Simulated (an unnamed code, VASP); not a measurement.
## One calculation of BP, two programs

The input INCAR:

```
SYSTEM = BP
  PREC = Accurate
  ENCUT = 520
  EDIFF = 1E-6
  ISMEAR = -1
  SIGMA = 0.05
  LREAL = .False.
  LASPH = .True.
  NELM = 80
  ALGO = Normal
  ISIF = 2
  LWAVE = .False.
  LCHARG = .False.
  GGA = PE
  NBANDS = 16
```

File KPOINTS:

```
Automatic mesh
0
Gamma
  7 7 4
  0 0 0
```

The input POSCAR:

```
BP
1.0
    3.1564324797      0.0000000000      0.0000000000
   -1.5782162399      2.7335507128      0.0000000000
    0.0000000000      0.0000000000      5.2900735300
P B
2 2
Direct
    0.3333333333      0.6666666667      0.3745926600
    0.6666666667      0.3333333333      0.8745926600
    0.3333333333      0.6666666667      0.0004073400
    0.6666666667      0.3333333333      0.5004073400
```

File input.yaml:

```yaml
crystal:
  lattice:
    - [3.1564324797, 0.0, 0.0]
    - [-1.5782162399, 2.7335507128, 0.0]
    - [0.0, 0.0, 5.29007353]
  atoms:
    - { symbol: P, position: [0.3333333333, 0.6666666667, 0.37459266] }
    - { symbol: P, position: [0.6666666667, 0.3333333333, 0.87459266] }
    - { symbol: B, position: [0.3333333333, 0.6666666667, 0.00040734] }
    - { symbol: B, position: [0.6666666667, 0.3333333333, 0.50040734] }
hamiltonian:
  xc: pbe
  pseudopotentials: { kind: paw }
kpoints:
  mp_grid: { grid: [7, 7, 4] }
scf:
  occupations: { method: fermi_dirac, width: 0.05 }
output:
  forces: true
  stress: true
  eigenvalues: true
```

Change from the starting cell: strain = -0.01.

Alike in both runs: task single point; functional PBE; k mesh 7 × 7 × 4; occupations fermi-dirac, width 0.05 eV; no spin polarisation.

```csv
,VASP,unnamed code
version,VASP 6.6.1,unnamed code
potentials or method,"VASP PAW PBE potentials, release 64 (P, B)",unnamed-code PAW
plane-wave cutoff (eV),520,420
valence electrons in the cell,16,16
```

```tsv
	VASP	unnamed code	unnamed code less VASP
gap on the k mesh at the Fermi level (eV)	1.22	1.23	+0.006
least direct gap on the mesh (eV)	2.83	2.84	+0.005
pressure (GPa)	5.0	5.2	+0.26
largest component of the traceless stress (GPa)	3.50	3.49	-0.012
rms of the force components (eV/Å)	0.053	0.054	+0.0012
```

Atom by atom the forces differ by 0.001 eV/Å (rms over components).

Caveats: an odd mesh through Γ misses points on the zone boundary, where band edges often lie (VASP); odd divisions of the mesh miss points on the zone boundary, where band edges often lie, so the gap on the mesh can be too wide (unnamed code).

Time and hardware:

- unnamed code: 0.85 s of wall time on 2 threads of an Arm Neoverse V2, started by `dft run input.yaml --threads 2 --pin off --max-ram 5632MiB --backend cpu --events-out ev --progress --plain --runs-dir out`.

Each run was timed once on a host shared with other jobs, which can slow it. A time includes anything else that the run computed. The unnamed code was a development build.
